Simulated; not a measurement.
## BiPO₄: gradients before and after relaxing the atoms

Start: a COD entry (perhaps calculated rather than measured), atoms as given.

```cif
data_BiPO4
_symmetry_space_group_name_H-M 'P2_1/c'
_symmetry_Int_Tables_number 14
_cell_length_a 6.4764
_cell_length_b 6.9408
_cell_length_c 8.1774
_cell_angle_alpha 90.000
_cell_angle_beta 126.611
_cell_angle_gamma 90.000
loop_
_atom_site_label
_atom_site_type_symbol
_atom_site_symmetry_multiplicity
_atom_site_Wyckoff_symbol
_atom_site_fract_x
_atom_site_fract_y
_atom_site_fract_z
Bi Bi 4 e 0.7989 0.1447 0.7129
P P 4 e 0.3197 0.1615 0.7034
O9 O 4 e 0.1842 0.0003 0.7383
O13 O 4 e 0.1372 0.3410 0.6229
O17 O 4 e 0.3518 0.1029 0.5382
O21 O 4 e 0.5936 0.2011 0.8839
```

One atom of each set is listed.

All values are calculated (DFT, PBE, plane waves and PAW, scalar-relativistic, 420 eV cutoff, Γ-centred 5×4×4 k-points, Fermi–Dirac smearing 0.02 eV), not measured.

The largest force at the start is 2.5 eV/Å. Relaxing the ions at fixed cell moves them by 0.045 Å at most (atom 11, O) and 0.032 Å rms. End positions:

Bi (0.8058, 0.1471, 0.7173)
P (0.3147, 0.1620, 0.7008)
O9 (0.1825, 0.0048, 0.7414)
O13 (0.1361, 0.3419, 0.6207)
O17 (0.3521, 0.1031, 0.5346)
O21 (0.5957, 0.2044, 0.8850)

```json
{"site": "Bi", "moved (Å)": "0.040", "first shell before": "9 O at 2.36–3.02 Å; also 1 O at 3.41 Å", "first shell after": "8 O at 2.39–2.65 Å; also 1 O at 3.01 Å", "V_zz before (10²¹ V/m²)": "5.04", "η before": "0.49"}
{"site": "P", "moved (Å)": "0.027", "first shell before": "4 O at 1.51–1.57 Å", "first shell after": "4 O at 1.54–1.57 Å", "V_zz before (10²¹ V/m²)": "-1.66", "η before": "0.53"}
{"site": "O9", "moved (Å)": "0.045", "first shell before": "1 P at 1.55 Å", "first shell after": "1 P at 1.54 Å", "V_zz before (10²¹ V/m²)": "8.85", "η before": "0.56"}
{"site": "O13", "moved (Å)": "0.016", "first shell before": "1 P at 1.57 Å", "first shell after": "1 P at 1.56 Å", "V_zz before (10²¹ V/m²)": "8.40", "η before": "0.59"}
{"site": "O17", "moved (Å)": "0.031", "first shell before": "1 P at 1.54 Å", "first shell after": "1 P at 1.57 Å", "V_zz before (10²¹ V/m²)": "7.56", "η before": "0.79"}
{"site": "O21", "moved (Å)": "0.026", "first shell before": "1 P at 1.51 Å", "first shell after": "1 P at 1.55 Å", "V_zz before (10²¹ V/m²)": "7.49", "η before": "0.79"}
```

Task: How do the gradients change?

Result: 

```tsv
site	V_zz after	η after	change of V_zz
Bi	4.62	0.58	-0.42
P	1.55	0.75	–
O9	8.64	0.55	-0.21
O13	8.32	0.61	-0.08
O17	8.21	0.75	+0.65
O21	8.57	0.73	+1.08
```

The largest change of V_zz along a kept axis is on O21, from 7.49 to 8.57. The whole tensor moves most on Bi, by 3.48 along its most changed direction. In per cent, |V_zz| changes by -8 on Bi, -2 to +14 on O (all sites that start above 0.5, bar those whose gradient vanishes or changes sign or whose main axis turns by over 40°). On P the largest principal value lies along another axis in the second run, so the two V_zz can't be compared directly.

Spin–orbit coupling is left out, which by the program's warning shifts gradients at and beside heavy atoms such as Bi by some per cent, and by up to a factor of two.
Before: At this cell the PBE pressure is 7 GPa (principal stresses up to 11 GPa in size), so with PBE the cell would grow if it were relaxed.
After: At this cell the principal stresses reach 5 GPa in size with PBE, which can matter for small gradients.

Time and hardware: of two timed runs behind this (inputs of 24 atoms), the shorter took 2.2 min of wall time and the longer 8.8 min, on one thread of Arm Neoverse V1. Launch command: `dft run input.yaml --threads 1 --pin off --max-ram 3072MiB --backend cpu --events-out ev --progress --plain --runs-dir out`. The hosts were shared, and the program was a development build.
